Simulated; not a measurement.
Several inputs for AlHO2

Cell: a Materials Project structure (computed, not necessarily an observed phase), atoms as given.

Space group Pnma (No. 62); a = 9.3871, b = 2.8380, c = 4.3860 Å.

| site | Wyckoff | site symmetry | x | y | z |
| --- | --- | --- | --- | --- | --- |
| Al | 4c | .m. | 0.3566 | 0.2500 | 0.4506 |
| H | 4c | .m. | 0.5909 | 0.2500 | 0.0894 |
| O9 | 4c | .m. | 0.6977 | 0.2500 | 0.7950 |
| O13 | 4c | .m. | 0.5547 | 0.2500 | 0.3042 |

One atom of each set is listed.

Reference run. Computed with an electronic-structure code: DFT, PBE, plane waves and PAW, scalar-relativistic, 420 eV cutoff, Γ-centred 3×8×5 k-points, Fermi–Dirac smearing 0.02 eV.

It gives V_zz (10²¹ V/m²) O13 8.07 (η 0.12), H 2.69 (η 0.02), Al 0.76 (η 0.69), among others. Each of these runs changes the input as listed (caps on SCF iterations aside):

A. basis.ecutwfc: not typed → 33.1 Ry; scf.initial_density.chi_scale: not typed → 0.0; hamiltonian.pseudopotentials: {kind: paw} → {kind: nc}
B. basis.xc_grid: not typed → 4; kpoints.mp_grid.grid: [3, 8, 5] → [4, 12, 8]; basis.ecutwfc: not typed → 600 eV

Task: Which of these changes matter for the gradients?

Result: 

```tsv
run	O13 V_zz (η)	H V_zz (η)	Al V_zz (η)	largest change of a gradient tensor, all atoms	note
A	–	–	–	–	refused: output.efg without hamiltonian.pseudopotentials.kind: paw|paw_fr|all_electron or hamiltonian.pseudopotentials.kind: all_electron — the all-electron EFG reconstruction …
B	8.06 (0.12)	2.65 (0.02)	0.76 (0.70)	0.04	converged
```

Run B moves a gradient tensor by up to 0.04, on H (V_zz from 2.69 to 2.65).

Run B changes basis.xc_grid, kpoints.mp_grid.grid, basis.ecutwfc together, so the table can't tell their shares apart.

On the reference run: At this cell the PBE pressure is 8 GPa, so with PBE the cell would grow if it were relaxed. The entry's cell may itself be off. The largest force is 0.3 eV/Å, so the atoms aren't at the calculated equilibrium and relaxing them would move these values.
